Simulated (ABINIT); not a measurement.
FeGe2: single point with PBEsol

The system is FeGe2.

```
Ge Fe
1.0
    -2.95956    2.95956    2.45140
     2.95956   -2.95956    2.45140
     2.95956    2.95956   -2.45140
Ge Fe
4 2
Direct
  0.84511 0.34511 0.19021
  0.65489 0.84511 0.50000
  0.34511 0.15489 0.50000
  0.15489 0.65489 0.80979
  0.25000 0.25000 0.00000
  0.75000 0.75000 0.00000
```

The cell is a database's computed one.

```json
{"Program": "ABINIT 10.8.3 (patched build)", "Task": "single point", "Functional": "PBEsol", "Potentials or basis": "JTH PAW PBE v2.0", "Cutoff": "707 eV", "k mesh": "7 × 7 × 7", "Occupations": "fermi-dirac, width 0.05 eV", "Spin": "collinear spin, ferromagnetic start", "Starting moments": "[0.0, 0.0, 0.0, 0.0, 3.0, 3.0] μB"}
```

- Pressure: -5.2 GPa
- Largest force: 0.156 eV/Å
- Band gap on the k mesh: none (metal or under the smearing width)
- Net moment: 2.41 μB per cell
- Site moments: Ge -0.04; Fe +1.33 μB
- Valence electrons inside the program's atomic spheres: Ge 12.32; Fe 14.50

Forces on the atoms (eV/Å):
```
Ge  -0.110 -0.110  0.000
Ge  -0.110  0.110  0.000
Ge   0.110 -0.110  0.000
Ge   0.110  0.110  0.000
Fe   0.000  0.000  0.000
Fe   0.000  0.000  0.000
```

Stress tensor (GPa, compression positive):
```
-5.83  0.00  0.00
 0.00 -5.83  0.00
 0.00  0.00 -3.85
```

Levels at points of the mesh, in eV from the Fermi level:
Spin up:
| k point | band 41 | band 42 | band 43 | band 44 | band 45 | band 46 | band 47 | band 48 | band 49 | band 50 |
| --- | --- | --- | --- | --- | --- | --- | --- | --- | --- | --- |
| (0.00, 0.00, 0.00) | -2.25 | -1.95 | -1.48 | -1.24 | -1.07 | -1.07 | 0.13 | 0.13 | 0.39 | 0.48 |
Spin down:
| k point | band 39 | band 40 | band 41 | band 42 | band 43 | band 44 | band 45 | band 46 | band 47 | band 48 |
| --- | --- | --- | --- | --- | --- | --- | --- | --- | --- | --- |
| (0.00, 0.00, 0.00) | -2.44 | -2.02 | -1.91 | -1.78 | -0.48 | -0.39 | 0.66 | 0.66 | 1.10 | 1.23 |

Wall time 11 min on 4 MPI ranks on Intel(R) Xeon(R) Platinum 8375C CPU @ 2.90GHz (Ice Lake), on a shared host, peak memory 1.2 GiB a rank.

Caveat: the PAW data sets were made with another functional, which shifts forces and pressure a little.
